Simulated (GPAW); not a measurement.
Runs of GPAW 26.7.0 on SnO2 (Cassiterite). The structure is tetragonal, space group P4_2/mnm (No. 136). Conventional cell: a = 4.738 Å, b = 4.738 Å, c = 3.187 Å, α = 90.00°, β = 90.00°, γ = 90.00°. Sn (site symmetry mmm) is surrounded by 6 O at 2.05 to 2.06 Å. Around O (site symmetry m2m) lie 3 Sn at 2.05 to 2.06 Å. 

```tsv
task	level	potentials or basis	spin	cell	k mesh	cutoff (eV)	eigensolver	optimizer	fmax	max steps	convergence	gap on the mesh (eV)	pressure (GPa)	largest force (eV/Å)
relaxation of cell and atoms	BLYP+D3	PAW data sets generated in the run's folder for this functional, pw	off	relaxed	4 × 4 × 5	800	davidson	LBFGS	0.02 eV/Å	40	-	0.83	0.2	0.01
phonons	LDA	PAW data sets generated in the run's folder for this functional, pw	off	atoms relaxed	6 × 6 × 8	680	-	-	-	-	density=1e-06 eigenstates=1e-09	(b)	-4.4	-
band structure	PBEint	PAW data sets generated in the run's folder for this functional, pw	SOC, no magnetisation	as given	4 × 4 × 5	800	-	-	-	-	-	1.25	5.7	0.21
band structure	MS2	GPAW PAW data sets (gpaw-data 1.2.1), pw	SOC, no magnetisation	as given	4 × 4 × 5	800	-	-	-	-	-	(a)	(c)	0.20
phonons	BLYP+D3(BJ)	PAW data sets generated in the run's folder for this functional, pw	off	relaxed	6 × 6 × 8	680	davidson	-	-	-	density=1e-06 eigenstates=1e-09	0.92	0.0	-
band structure	GLLB-SC	the program's PAW data sets (release 1.2.1) made for this functional, pw	off	as given	4 × 4 × 5	800	-	-	-	-	-	3.41	-	-
```

Alike in all rows: smearing fermi-dirac 0.05 eV.

Task: Estimate the missing entries.

Result: (a) 1.68; (b) 1.14; (c) 3.2.

Caveats: spin-orbit coupling is left out, which moves the levels of the heavy elements (some runs); the cutoff is short for stress and forces, so pressures can be off by a GPa or more (some runs); the LO-TO splitting is left out (some runs); spin-orbit coupling was added after a scalar SCF, so levels and gaps hold it while energy, forces, pressure and moments don't (some runs); this program's spin-orbit splittings come out too wide for heavy elements (some runs); the real-space grid changes only in steps as the cell moves (some runs); the cell is more than 3 GPa from zero pressure, which shifts response properties (some runs).

A k mesh can miss the band edges, and rows without SOC leave out spin-orbit coupling on Sn.

Runs at the PBE level aren't shown here.

Wall-clock times: GLLB-SC band structure (6 atoms), 2.9 min; PBEint band structure (6 atoms), 3.2 min; BLYP+D3 cell relaxation (6 atoms), 7.4 min; MS2 band structure (6 atoms), 9.2 min; LDA phonon run, 28 min; BLYP+D3(BJ) phonon run, 37 min. They ran on one thread of Arm Neoverse V1. Each time covers all that its run computed. The hosts were shared with other jobs.
